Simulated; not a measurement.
Something may be wrong with this calculation of LaS.

File input.yaml:

```yaml
crystal:
  lattice:
    - [0.0, 2.927, 2.927]
    - [2.927, 0.0, 2.927]
    - [2.927, 2.927, 0.0]
  atoms:
    - { symbol: La, position_ang: [-0.022438382, 0.008502935, -0.012366575], spin: 0.04, spin_axis: [0.676269, -0.601128, 0.425799] }
    - { symbol: S, position_ang: [2.869797639, 2.925182333, 2.93572246] }
kpoints:
  mp_grid: { grid: [6, 6, 6] }
scf:
  occupations: { method: gaussian, width: 0.01 }
  max_iter: 50
hamiltonian:
  xc: blyp
  pseudopotentials:
    kind: all_electron
    lapw: { basis_error: 0.002 }
    relativity: none
magnetization:
  noncollinear: true
output:
  forces: true
  stress: true
relax:
  f_tol: 0.01
  max_steps: 60
  max_displacement: 5.0
```

Potentials or basis: all-electron LAPW, non-relativistic.

Launch:

```console
$ dft run input.yaml --threads 2 --pin off --max-ram 6144MiB --backend cpu --events-out ev --progress --plain --runs-dir out
```

Output:

```text
Warning: RAYON_NUM_THREADS=2 ignored (pool sized by the plan → 2); use --threads N
The last accepted step is kept in <dir> (removed where the run ends without a failure and the disk answers)
LAPW: plane waves up to 6.600 Å⁻¹, error target 2.0e-3 eV per atom; S in spheres of 1.303 Å, 14 of its electrons in bands, Dirac shells []; La in spheres of 1.502 Å, 29 of its electrons in bands, Dirac shells [] (how accurate: hamiltonian.pseudopotentials.lapw.basis_error, Limitations)
Engine: dft, x86_64-unknown-linux-gnu
Pseudopotentials: kind: all_electron
Pseudopotential: La, LAPW, valence charge 29, lapw/all_electron/none/La, Schrödinger's equation, point nucleus
Pseudopotential: S, LAPW, valence charge 14, lapw/all_electron/none/S, Schrödinger's equation, point nucleus
Functional definition: BLYP
  parameter beta = 0.0042
  parameter a = 0.04918
  parameter b = 0.132
  parameter c = 0.2533
  parameter d = 0.349
  exchange = b88_x(beta = beta)
  correlation = lyp_c(a = a, b = b, c = c, d = d)
this run first makes a single point of its starting geometry on two collinear spin channels, or without spin where it has no moments, for its own SCFs to start from. `scf.lower_state_search: off` leaves that single point out
Crystal: 2 atoms, lattice volume = 50.153 Å³
[... 99 lines left out ...]
  E_band       = -3465.290138
  E_kinetic    = 234560.386864
  E_xc         = -6078.526781
  E_electrostatic = -463113.615215  (all electrons and nuclei)
  E_smearing   = -0.000178  (= −TS)
  E_closure    = 0.000000  (closes the sum)
  E_atoms      = -234618.897141  (free atoms, spherical and without spin; not in F)
  Σ components = -234631.755311   (vs F -234631.755311, Δ=0.00e0)
  Basis errors (estimates in eV, not in F): energy 1.6e-3 per atom: plane waves 1.6e-3 (8.9e-4 summed), levels above the bands 0.0e0, relativity 0.0e0, radial functions 6.1e-5, core shells 3.2e-11; eigenvalues (radial functions only) 1.2e-6; not estimated: angular momenta, meshes, grids; target (lapw.basis_error) 2.0e-3; muffin-tin radii S 1.303 Å, La 1.502 Å
--- Forces (eV/Å), atoms counted from 1 ---
  atom   1  La    -0.00172668    -0.00051175     0.00104693
  atom   2  S      0.00172568     0.00051190    -0.00104759
  max |Σ_I F_I| component: 9.95e-7 eV/Å
--- Stress (GPa, compression-positive) ---
        8.385247      -0.000001       0.000002
       -0.000001       8.385247       0.000001
        0.000002       0.000001       8.385269
  P = ⅓ Tr σ = 8.3853 GPa (83.853 kbar)
--- Relaxed structure (3 steps of the walk, 2 accepted, 0 SCFs on fresh bases) ---
  F+E_penalty+E_count = -234631.75531099 eV   max|allowed force component| = 1.726e-3 eV/Å
  atoms:
    - { symbol: La, position: [0.007033011737292817, -0.007682334618998538, -0.005877901639846208] }
    - { symbol: S, position: [0.507090988262707, 0.49231333461899845, 0.4940379016398462] }
```

How did it end, and where is the flaw?

The run converged. The input holds a flaw that was put in on purpose: relaxation steps far too long (relax.max_displacement = 5). The program doesn't stop on it, so the numbers can't be trusted though the run ends normally.

Run time: the BLYP relaxation behind this (2 atoms in its input) needed 2.5 min (wall time) on 2 threads of Intel Xeon Platinum 8488C (Sapphire Rapids), with a peak memory of 0.92 GiB. The host was shared, so the time is rough. The program was a development build.
